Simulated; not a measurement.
Crystal: BaO.

```xyz
2
Lattice="0.0000 2.7500 2.7500 2.7500 0.0000 2.7500 2.7500 2.7500 0.0000" Properties=species:S:1:pos:R:3 pbc="T T T"
Ba    0.0000    0.0000    0.0000
O     2.7500    2.7500    2.7500
```

Below is the output of the program for this cell. Logs are shortened: lines on timing, memory, paths and dates and some standing lists are left out, and cuts for length are marked.

```text
Warning: output.stress: scf.convergence.dr2_threshold = 1e-7 eV (the SCF's general default) is looser than the 2e-10 eV advised for a printed stress (1e-10 eV for each atom of the cell: 2). What an SCF threshold leaves in a stress goes as its square root, and in the free energy as the threshold itself, and one threshold admits the most on a small cell: of the crystals measured, under no hybrid functional and no lock of the moments, on runs that ended without the residual-converged pass, on stresses that held no estimate of that error, the worst erred by over 100 MPa in a component at 1e-7 eV an atom and by under 5 at 1e-10. Set scf.convergence.dr2_threshold to 2e-10 eV or tighter. The threshold is an SCF's pass mark: one that does not reach it within its budget of iterations ends unconverged, or closes short of it on a stop that the run arms, and scf.convergence.dr2_threshold's page says what that costs each kind of run
Warning: output.stress: scf.exx.energy_threshold = 1e-6 eV is looser than the 2e-8 eV advised for a stress under a hybrid functional (1e-8 eV for each atom of the cell: 2). Every SCF of the exchange loop can meet its threshold on dr2 while the loop round them stops early: no threshold on dr2 bounds what that leaves in the stress. Set scf.exx.energy_threshold to 2e-8 eV or tighter. The threshold is the loop's pass mark: a loop that does not reach it within its budget of cycles ends unconverged, and scf.exx.energy_threshold's page has the law
scf.n_extra_bands = 6 over 8 filled bands (N_el = 16.0): the run solves 14 bands
GPUs: using 1 of 1 available (devices: 1).
Engine: dft, x86_64-unknown-linux-gnu
Pseudopotentials: kind: paw
Pseudopotential: Ba, paw, valence charge 10, recommended cutoff 420 eV (normal), Ba.paw
Pseudopotential: O, paw, valence charge 6, recommended cutoff 420 eV (normal), O.paw
Functional definition: B3LYP
  parameter a0 = 0.2
  parameter ax = 0.72
  parameter ac = 0.81
  exchange = (1 - a0 - ax)*slater_x + ax*b88_x + a0*exact_x
  correlation = (1 - ac)*vwn_rpa_c + ac*lyp_c
device memory: the entry about to start is reckoned to put 0.6 GiB on a device that reports 47.6 GiB free (of which the cap on the GPU budget leaves the run 18.0 GiB)
GPU FFT provider: cuFFT
GPU libraries: cuBLAS 13.8.2, cuFFT 12.4.0, cuSOLVER 12.3.4
Crystal: 2 atoms, lattice volume = 41.594 Å³
Basis set: ecut = 420 eV, 869 PW (Γ), exchange–correlation on 54×54×54 points (8 copies of the dense FFT grid, shifted against one another)
Bands: 14, of which v1, the nominal top of the filled ones, is band 8 counted from 1 (7 counted from 0)
Symmetry: 48 space group operations
Space group: Fm-3m (ITA 225), of the structure as read, at distance tolerance 3.5e-5 Å
k-points: 8 of 64
Non-local potential: Ba, projectors of the file, l = 0: 3, l = 1: 2, l = 2: 2, l = 3: 2
Non-local potential: O, projectors of the file, l = 0: 2, l = 1: 2, l = 2: 1
PAW form: soft (Blöchl's): semilocal exchange-correlation on the pseudo side does not see the compensation charge
PAW frozen core: Ba, regenerated for the run's functional, and the local potential with it (the file was generated under x = pbe(κ = 0.804, μ = 0.2195149727645171), c = pbe(β = 0.06672455060314922))
[... 49 lines left out ...]
NSCF: frozen V_eff on 42 k-points, pencils in batches of 32, up to order 64
hybrid SCF converged: 2 outer / 9 inner (+3 warm-up), last move |dexx| = 1.08e-7 eV, tail = 7.87e-9 eV
Stability not checked: this state was not tested for a lower state beside it, because the functional holds exact exchange (a hybrid, or Hartree-Fock), whose exchange loop this test does not read (fock_operator; see scf.lower_state_search)
Free energy (F): -6537.607868 eV
Frozen-core exchange: fock
Harris-Foulkes:  -6537.607868 eV  (|F-HF|=3.17e-10)
Internal energy: -6537.607868 eV  (E = F + TS)
E sigma→0 (E₀):  -6537.607868 eV
Fermi energy:    9.828980 eV
--- Per-component energies (eV) ---
  E_band       = -32.460497
  E_kinetic    = 347.301293
  E_local      = -557.142242  (includes V_loc(G=0)·N_el)
  E_nonlocal   = 105.579557
  E_hartree    = 200.709414
  E_xc         = -199.783369
  E_vxc        = -189.260915  (∫ρ·V_xc dr)
  E_exx        = -36.045409  (= α·E_x^exact, valence–valence)
  E_paw        = -5410.747545  (= ΣΔE_a)
  E_vpaw       = -68.268209  (= ΣTr[D̂ρ^β])
  E_aug_tail   = 0.002450  (compensation charges beyond the density's cutoff)
  E_ewald      = -987.434990
  E_core_change = -0.047033  (= ΣΔE_core)
  E_smearing   = -0.000000  (= −TS)
  E_closure    = 0.000006  (closes the sum)
  Σ components = -6537.607868   (vs F -6537.607868, Δ=-9.09e-13)
--- Forces (eV/Å), atoms counted from 1 ---
  atom   1  Ba     0.00000000    -0.00000000     0.00000000
  atom   2  O      0.00000000    -0.00000000     0.00000000
  max |Σ_I F_I| component: 4.55e-29 eV/Å
--- Stress (GPa, compression-positive) ---
        4.302895       0.000000      -0.000000
        0.000000       4.302895      -0.000000
       -0.000000      -0.000000       4.302895
  P = ⅓ Tr σ = 4.3029 GPa (43.029 kbar)
--- Band table (eV; the first three rows and the last of 8) ---
  k-point 0: bands = ["-19.1497", "-8.2333", "-2.6857", "-2.6857", "-2.6857", "7.4270", "7.4270", "7.4270", "13.4958", "14.5082", "14.5082", "14.5082", "16.9066", "16.9066"]
  k-point 1: bands = ["-19.0016", "-8.6192", "-2.8252", "-2.7464", "-2.7464", "6.5327", "6.8184", "6.8184", "14.1795", "15.5708", "15.5708", "15.7679", "18.2971", "18.2971"]
  k-point 2: bands = ["-18.8447", "-9.0099", "-2.9508", "-2.8050", "-2.8050", "5.8531", "6.3066", "6.3066", "14.8057", "17.1679", "17.1679", "17.5389", "19.7034", "19.7034"]
  k-point 7: bands = ["-18.7599", "-8.6563", "-3.8798", "-3.8798", "-2.7646", "6.4468", "7.7364", "7.7364", "14.3478", "14.3478", "16.8774", "19.7370", "19.8952", "20.3090"]
```

Q: Write the input and the command behind it.

A: Band structure with B3LYP, no spin polarisation. The files as run (others can give the same):

input
```
crystal:
  lattice:
    - [0.0, 2.75, 2.75]
    - [2.75, 0.0, 2.75]
    - [2.75, 2.75, 0.0]
  atoms:
    - { symbol: Ba, position: [0.0, 0.0, 0.0] }
    - { symbol: O, position: [0.5, 0.5, 0.5] }
hamiltonian:
  xc: b3lyp
  pseudopotentials: { kind: paw }
kpoints:
  mp_grid: { grid: [4, 4, 4] }
  band_path:
    path:
      - [[0.0, 0.0, 0.0], [0.5, 0.0, 0.5], [0.5, 0.25, 0.75], [0.375, 0.375, 0.75], [0.0, 0.0, 0.0], [0.5, 0.5, 0.5], [0.625, 0.25, 0.625], [0.5, 0.25, 0.75], [0.5, 0.5, 0.5], [0.375, 0.375, 0.75]]
      - [[0.625, 0.25, 0.625], [0.5, 0.0, 0.5]]
    npoints: 4
scf:
  occupations: { method: fermi_dirac, width: 0.05 }
  n_extra_bands: 6
output:
  forces: true
  stress: true
  eigenvalues: true
  fatbands: false
  write_density: true
  write_potential: true
  elf: true
  volumetric_format: npy
```

Caveat: the k mesh is coarse (spacing up to 0.49 Å⁻¹), so the values aren't converged, least of all with exact exchange; spin-orbit coupling is left out, which moves the levels of the heavy elements; the PAW data sets come from PBE, with cores solved anew for the run's functional, which leaves a small shift of forces and pressure; the thresholds are loose for stress.

Cost: a run of the B3LYP band structure behind this (2 atoms in its input) took 78 s of wall time on 2 threads of Arm Neoverse V1. Command: `dft run input.yaml --threads 2 --pin off --max-ram 5632MiB --backend cpu --events-out ev --progress --plain --runs-dir out`. The host was shared, and the program was a development build.
